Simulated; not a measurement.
Runs of the program on TlI. The structure is cubic, space group Pm-3m (No. 221). Conventional cell: a = 4.198 Å, b = 4.198 Å, c = 4.198 Å, α = 90.00°, β = 90.00°, γ = 90.00°. Around Tl (site symmetry m-3m) lie 8 I at 3.64 Å. Around I (site symmetry m-3m) lie 8 Tl at 3.64 Å.

```tsv
task	level	potentials or basis	k mesh	cutoff (eV)	smearing	basis error allowed	mesh quality	gap on the mesh (eV)
band structure	LDA	all-electron LAPW, scalar-relativistic	6 × 6 × 6	128	fermi-dirac 0.05 eV	0.001 eV/atom	not flagged	(a)
single point	PBE0	all-electron PAW datasets made for the crystal	4 × 4 × 4	290	fermi-dirac 0.05 eV	-	not flagged	2.88
single point	HSE06	all-electron PAW datasets made for the crystal	4 × 4 × 4	290	fermi-dirac 0.05 eV	-	not flagged	2.25
single point	HSE03	all-electron PAW datasets made for the crystal	3 × 3 × 3	290	gaussian 0.05 eV	-	coarse	3.75
```

Alike in all rows: no spin polarisation; cell as given.

**Question.** Estimate the missing entries.

**Answer.** (a) 1.47.

Caveats: some runs use coarse meshes; spin-orbit coupling is left out, which as a rule narrows the gap of such compounds by several tenths of an eV; an odd mesh through Γ misses points on the zone boundary, where band edges often lie (some runs).

A k mesh can miss the band edges, and the runs leave out spin-orbit coupling on I, Tl.

Not every run made on this cell is shown here.

Wall-clock times with 2 atoms in the input: LDA band structure, 14 s; HSE03 single point, 33 s; HSE06 single point, 2.2 min; PBE0 single point, 3.3 min. They ran on one thread of AMD EPYC 7R43 (Zen 3) or Arm Neoverse V1. This isn't a like-for-like benchmark. The hosts were shared with other jobs. The program was a development build.
